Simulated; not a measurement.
A first try at a phonon calculation by linear response of ZrN, space group Fm-3m, using the program's Python interface.

`dfpt.py`
```python
"""Zone-centre and zone-boundary phonons of ZrN by linear response."""

from pathlib import Path

import dft as az
import numpy as np

lattice = az.Lattice(
    [0.0, 2.3, 2.3],
    [2.3, 0.0, 2.3],
    [2.3, 2.3, 0.0],
)
sites = [
    ("Zr", [0.5, 0.5, 0.5]),
    ("N", [0.0, 0.0, 0.0]),
]
system = az.Crystal(lattice=lattice)
for symbol, position in sites:
    system = system.atom(symbol, position)

calc = (
    system.calculation()
    .functional("pbe", dispersion="d3bjatm")
    .basis(470)
    .occupations("fermi_dirac", width=50 * az.meV)
    .kpoints(12, 12, 12)
    .phonons("dfpt", points=[(0, 0, 0), (0.5, 0, 0.5)])
)
result = calc.run(threads=1, runs_dir="runs")
ph = result.phonons

for q in ph.qpoints:
    thz = np.asarray(q.omega_inv_cm) / 33.35641
    print("q = ({:.2f}, {:.2f}, {:.2f})".format(*q.q_frac), np.round(thz, 2) + 0.0, "THz")
```

```console
$ python dfpt.py
Traceback (most recent call last):
  File "dfpt.py", line 8, in <module>
    lattice = az.Lattice(
        [0.0, 2.3, 2.3],
        [2.3, 0.0, 2.3],
        [2.3, 2.3, 0.0],
    )
TypeError: Lattice.__init__() takes 1 positional argument but 4 were given
$ echo $?
1
```

Why does it end like this?

The fault: a lattice is made by Lattice.of, not by the class itself. The correction:

```diff
--- before
+++ after
@@ -7,3 +7,3 @@
 
-lattice = az.Lattice(
+lattice = az.Lattice.of(
     [0.0, 2.3, 2.3],
```

With that change:

```console
$ python dfpt.py
q = (0.00, 0.00, 0.00) [ 0.    0.    0.   14.36 14.36 14.36] THz
q = (0.50, 0.00, 0.50) [ 5.87  5.87  6.79 13.56 14.15 14.15] THz
```

Spin is left out of this run. The cell isn't relaxed first, so the values belong to this volume. Dispersion corrections can be off by several per cent in the lattices of metals, and by several GPa in the pressure at a fixed cell. Of the deposited cell: the entry's cell lengths or inner coordinates differ somewhat from later room-temperature determinations. The starting cell is as deposited in a crystallographic database; the results hold for this polymorph, which needn't be the stable one. The structure is taken as given; imaginary modes can come from an unrelaxed or unstable start. Phonons of metals also depend on mesh and smearing. Timing: 49 s on 1 thread of Arm Neoverse V1, on a shared host, peak memory 0.63 GiB.
